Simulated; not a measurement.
# Gradients around a point defect in Si with Ga replacing Si

Defect: Ga replacing Si, cell charge -1, 54 atoms; a supercell of Si (diamond type, Fd-3m) built from an entry of the Crystallography Open Database (COD), with the ions relaxed around the defect (PBE).

```cif
data_GaSi53
_symmetry_space_group_name_H-M 'F-43m'
_symmetry_Int_Tables_number 216
_cell_length_a 16.2921
_cell_length_b 16.2921
_cell_length_c 16.2921
_cell_angle_alpha 90.000
_cell_angle_beta 90.000
_cell_angle_gamma 90.000
loop_
_atom_site_label
_atom_site_type_symbol
_atom_site_symmetry_multiplicity
_atom_site_Wyckoff_symbol
_atom_site_fract_x
_atom_site_fract_y
_atom_site_fract_z
Ga Ga 4 a 0.0000 0.0000 0.0000
Si2 Si 48 h 0.1666 0.9989 0.1666
Si5 Si 16 e 0.3332 0.8332 0.1668
Si9 Si 16 e 0.6665 0.6665 0.3335
Si15 Si 24 f 0.5000 0.6670 0.5000
Si28 Si 16 e 0.0837 0.9163 0.0837
Si29 Si 24 g 0.2500 0.9172 0.2500
Si33 Si 48 h 0.5834 0.7506 0.4166
Si41 Si 16 e 0.4166 0.5834 0.4166
Si54 Si 4 c 0.7500 0.2500 0.7500
```

One atom of each set is listed; the run and its k-mesh use a cell of 54 atoms with edges of 11.52, 11.52, 11.52 Å.

All values are calculated (DFT, PBE, plane waves and PAW (field gradients read without the response of the frozen cores, which leaves them typically 4 to 6 % off), scalar-relativistic, 420 eV cutoff, Γ-centred 3×3×3 k-points, Fermi–Dirac smearing 0.01 eV, cell charge -1), not measured.

V_zz is the principal component of the electric field gradient with the largest magnitude, η = (V_xx − V_yy)/V_zz and C_Q = eQV_zz/h.

Moments used: Q(69Ga) = 171.0 mb. A dash for C_Q marks nuclei without such a moment.

Task: List the sites by distance from the defect with their parameters.

Result: The run is not spin-polarised.

| site | atoms alike | distance (Å) | V_zz (10²¹ V/m²) | η | C_Q (MHz) |
| --- | --- | --- | --- | --- | --- |
| Ga | 1 | 0.00 | 0.00 | – | 0 |
| Si28 | 4 | 2.36 | -2.28 | 0.00 | – |
| Si2 | 12 | 3.84 | -0.78 | 0.53 | – |
| Si33 | 12 | 4.49 | 0.19 | 0.95 | – |
| Si15 | 6 | 5.43 | 0.11 | 0.76 | – |
| Si29 | 6 | 5.92 | -0.54 | 0.88 | – |
| Si9 | 4 | 6.65 | 0.11 | 0.00 | – |
| Si5 | 4 | 6.65 | 0.13 | 0.00 | – |
| Si41 | 4 | 7.05 | -0.036 | 0.00 | – |
| Si54 | 1 | 7.05 | 0.00 | – | – |

In the pure host every site is cubic and has no gradient, so all of these come from the defect and its images; values under about 0.05 can also be noise of the relaxation.

The impurity has 4 Si at 2.36 Å.

The defect repeats with the cell of 54 atoms, so it feels its images. Si29, Si9, Si5, Si41 and Si54 lie about as near to a second image as to the first, so V_zz and η there (zeros too) aren't those beside a lone defect. The relaxation keeps the site symmetry -43m of the start, so the impurity can't leave its site; a start off the site could end lower. A uniform background compensates the cell's charge. With a gap of 0.5 eV on this mesh, small gradients can still move by 0.1 × 10²¹ V/m² or more as the k-mesh gets denser. Where η is near 1 the sign of V_zz means little.

Cost: the run behind this (54 atoms in its input) took 24 s on 4 threads of AMD EPYC 9R45 (Zen 5), with a peak memory of 3.7 GiB. The command was `dft run input.yaml --threads 4 --pin off --max-ram 8192MiB --backend cpu --events-out ev --progress --plain --runs-dir out`. The machine was shared, and the program was a development build.
